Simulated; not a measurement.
YAu, one cell by several methods

```
CELL_PARAMETERS angstrom
3.55900 0.00000 0.00000
0.00000 3.55900 0.00000
0.00000 0.00000 3.55900
ATOMIC_POSITIONS crystal
Y 0.50000 0.50000 0.50000
Au 0.00000 0.00000 0.00000
```

Atom numbers follow the list: Y1, Au2.

The cell is COD entry 1510318, as deposited and not checked against the literature; nothing was relaxed.

No spin–orbit coupling, which matters for the heavy atoms here.

Methods: DFT, r2SCAN, PAW with the program's default frozen-core files, scalar-relativistic; DFT, r2SCAN, all-electron LAPW, scalar-relativistic.

For PAW: a Γ-centred 10×10×10 k mesh, Fermi–Dirac smearing of 0.05 eV, cutoff 500 eV, no spin polarisation; the PAW files were made with PBE, and the program remakes their frozen cores for this functional. LAPW targets a basis error of 1 meV/atom. The runs share mesh, smearing and spin set-up. Plane-wave (PAW) pressures include the program's estimate of the Pulay term.

Stress and pressure are positive in compression.

Levels count from the Fermi level.

PAW results:

```tsv
quantity	PAW
pressure (GPa)	2.41
highest filled level at X (eV)	-3.212
lowest empty level at X (eV)	0.201
highest filled level at M (eV)	-2.974
lowest empty level at M (eV)	0.105
highest filled level at R (eV)	-0.092
```

Problem. What does all-electron LAPW give for the same quantities?

Solution. 
```tsv
quantity	LAPW
pressure (GPa)	2.39
highest filled level at X (eV)	-3.212
lowest empty level at X (eV)	0.202
highest filled level at M (eV)	-2.973
lowest empty level at M (eV)	0.104
highest filled level at R (eV)	-0.093
```

Timing: of two timed runs behind this (inputs of 2 atoms), the shorter needed 12 s of wall time and the longer 30 s, on one thread of Arm Neoverse V1. Launch command: `dft run input.yaml --threads 1 --pin off --max-ram 2048MiB --backend cpu --events-out ev --progress --plain --runs-dir out`. The hosts were shared, and the program was a development build.
